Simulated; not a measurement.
Geometry optimisation: input, command and trajectory.

```yaml
crystal:
  lattice:
    - [5.4228949604, 0.0, 0.0]
    - [-2.7114474802, 4.6963647978, 0.0]
    - [0.0, 0.0, 6.6054940133]
  atoms:
    - { symbol: In, position: [0.0, 0.0, 0.0] }
    - { symbol: In, position: [0.0, 0.0, 0.5] }
    - { symbol: In, position: [0.3333333333, 0.6666666667, 0.75] }
    - { symbol: In, position: [0.6666666667, 0.3333333333, 0.25] }
    - { symbol: Bi, position: [0.3333333333, 0.6666666667, 0.25] }
    - { symbol: Bi, position: [0.6666666667, 0.3333333333, 0.75] }
basis:
  ecutwfc: 420
kpoints:
  mp_grid: { grid: [9, 9, 6] }
hamiltonian:
  xc: pbe
scf:
  occupations: { method: gaussian, width: 0.1 }
output:
  forces: true
  stress: true
  eigenvalues: true
  write_density: true
  write_potential: true
  elf: true
  volumetric_format: npy
relax:
  adjacent_minimum: "off"
  f_tol: 0.01
  max_steps: 30
  cell: { stress_tol: 0.1, fix: [volume] }
```

```bash
dft run input.yaml --threads 1 --pin off --max-ram 2560MiB --backend cpu --events-out ev --progress --plain --runs-dir out
```

Method: DFT PBE, scalar-relativistic, plane waves, PAW.

The volume is held at 0.94 times that of the relaxed cell.

Of 3 frames 3 are shown, positions in Å and forces in eV/Å; the SCF threshold varies from step to step. Steps run on the plane waves of an earlier cell, with a Pulay correction in the pressure. The basis is chosen afresh for the last frame, the zero of the energies, and at times for earlier ones too; energy and pressure step there, also at an unchanged geometry.

```xyz
6
Lattice="5.4229 0.0000 0.0000 -2.7114 4.6964 0.0000 0.0000 0.0000 6.6055" Properties=species:S:1:pos:R:3:forces:R:3 pbc="T T T" step=1 free_energy_over_end_meV_per_atom=0.06 pressure_GPa=2.61
In    0.0000    0.0000    0.0000    0.0000    0.0000    0.0000
In    0.0000    0.0000    3.3027    0.0000    0.0000    0.0000
In    0.0000    3.1309    4.9541    0.0000    0.0000    0.0000
In    2.7114    1.5655    1.6514    0.0000    0.0000    0.0000
Bi    0.0000    3.1309    1.6514    0.0000    0.0000    0.0000
Bi    2.7114    1.5655    4.9541    0.0000    0.0000    0.0000
6
Lattice="5.4281 0.0000 0.0000 -2.7141 4.7009 0.0000 0.0000 0.0000 6.5928" Properties=species:S:1:pos:R:3:forces:R:3 pbc="T T T" step=2 free_energy_over_end_meV_per_atom=0.00 pressure_GPa=2.60
In    0.0000    0.0000    0.0000    0.0000    0.0000    0.0000
In    0.0000    0.0000    3.2964    0.0000    0.0000    0.0000
In    0.0000    3.1339    4.9446    0.0000    0.0000    0.0000
In    2.7141    1.5670    1.6482    0.0000    0.0000    0.0000
Bi    0.0000    3.1339    1.6482    0.0000    0.0000    0.0000
Bi    2.7141    1.5670    4.9446    0.0000    0.0000    0.0000
6
Lattice="5.4281 0.0000 0.0000 -2.7141 4.7009 0.0000 0.0000 0.0000 6.5928" Properties=species:S:1:pos:R:3:forces:R:3 pbc="T T T" step=3 free_energy_over_end_meV_per_atom=0.00 pressure_GPa=2.60
In    0.0000    0.0000    0.0000    0.0000    0.0000    0.0000
In    0.0000    0.0000    3.2964    0.0000    0.0000    0.0000
In    0.0000    3.1339    4.9446    0.0000    0.0000    0.0000
In    2.7141    1.5670    1.6482    0.0000    0.0000    0.0000
Bi    0.0000    3.1339    1.6482    0.0000    0.0000    0.0000
Bi    2.7141    1.5670    4.9446    0.0000    0.0000    0.0000
```

The run took 64 s on 1 thread of Arm Neoverse V2, with other jobs on the host, peak memory 0.6 GiB.

Spin–orbit coupling is left out, which can shift energies with elements as heavy as these.